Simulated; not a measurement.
InAg3 under changes of volume

One of the cells (17.791 Å³/atom); the others are scaled copies at fixed shape and fractional positions:

```
CELL_PARAMETERS angstrom
4.14400 0.00000 0.00000
0.00000 4.14400 0.00000
0.00000 0.00000 4.14400
ATOMIC_POSITIONS crystal
In 0.00000 0.00000 0.00000
Ag 0.50000 0.50000 0.00000
Ag 0.50000 0.00000 0.50000
Ag 0.00000 0.50000 0.50000
```

```yaml
Program: an electronic-structure code
Functional: LDA
Potentials_or_basis: built-in PAW
Cutoff: "420 eV (not typed: the program's choice for these potentials)"
k_mesh: 7 × 7 × 7
Occupations: fermi-dirac, width 0.05 eV
Spin: no spin polarisation
```

```tsv
volume (Å³/atom)	energy over the lowest point (meV/atom)	pressure (GPa)
16.723	?	?
17.079	0.00	-0.2
17.435	3.10	-2.5
17.791	11.08	-4.6
18.147	23.30	-6.3
18.503	39.17	-7.9
18.858	58.18	-9.2
```

What does the run at 16.723 Å³/atom give?

Energy over the lowest point 2.52 meV/atom; pressure 2.5 GPa.

Worked out: A Birch-Murnaghan fit of order 3 (a polynomial in V^(-2/3)) to the other rows has its minimum at 17.05 Å³/atom, just outside them, with B0 = V·E''(V) = 122 GPa and B' = 5.7. It gives 2.50 meV/atom at 16.723 Å³/atom, against the run's 2.52, and -dE/dV = 2.5 GPa, against 2.5.

Energies are extrapolated to zero smearing.

Caveats: the PAW data sets come from PBE, with cores solved anew for the run's functional, which leaves a small shift of forces and pressure.

Timing: 7 timed runs behind this (LDA single point; inputs of 4 atoms) needed 1.3 to 2.3 s of wall time each (median 1.6 s), on 2 threads of AMD EPYC 7R13 (Zen 3). Launch command: `dft run input.yaml --threads 2 --pin off --max-ram 5632MiB --backend cpu --events-out ev --progress --plain --runs-dir out`. The hosts were shared with other jobs. The program was a development build.
